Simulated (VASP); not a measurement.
**NbH: single point with PBE**

The system is NbH.

```
CELL_PARAMETERS angstrom
0.00000 2.22405 2.22405
2.22405 0.00000 2.22405
2.22405 2.22405 0.00000
ATOMIC_POSITIONS crystal
Nb 0.00000 0.00000 0.00000
H 0.25000 0.25000 0.25000
```

```yaml
Program: VASP 6.6.1
Task: single point
Functional: PBE
Potentials_or_basis: VASP PAW PBE potentials, release 64 (Nb_sv, H)
Cutoff: 520 eV
k_mesh: 8 × 8 × 8
Occupations: gaussian, width 0.1 eV
Spin: no spin polarisation
```

```json
{
  "Pressure": "-0.2 GPa",
  "Band gap on the k mesh": "none (metal or under the smearing width)"
}
```

Levels at points of the mesh, in eV from the Fermi level:
```
           k point  band 4  band 5  band 6  band 7  band 8  band 9  band 10  band 11
(0.00, 0.00, 0.00)  -30.64   -8.82   -0.38   -0.38   -0.38    2.08     2.08     4.62
(0.50, 0.00, 0.00)  -30.74   -6.95   -0.61   -0.37   -0.37    3.60     3.60     7.13
(0.50, 0.50, 0.00)  -30.91   -6.40   -3.68    0.26    3.69    3.94     3.94     9.12
```

Run time: 5.9 s on 1 thread of Intel(R) Xeon(R) Platinum 8559C (Emerald Rapids), on a shared host, peak memory 0.13 GiB.
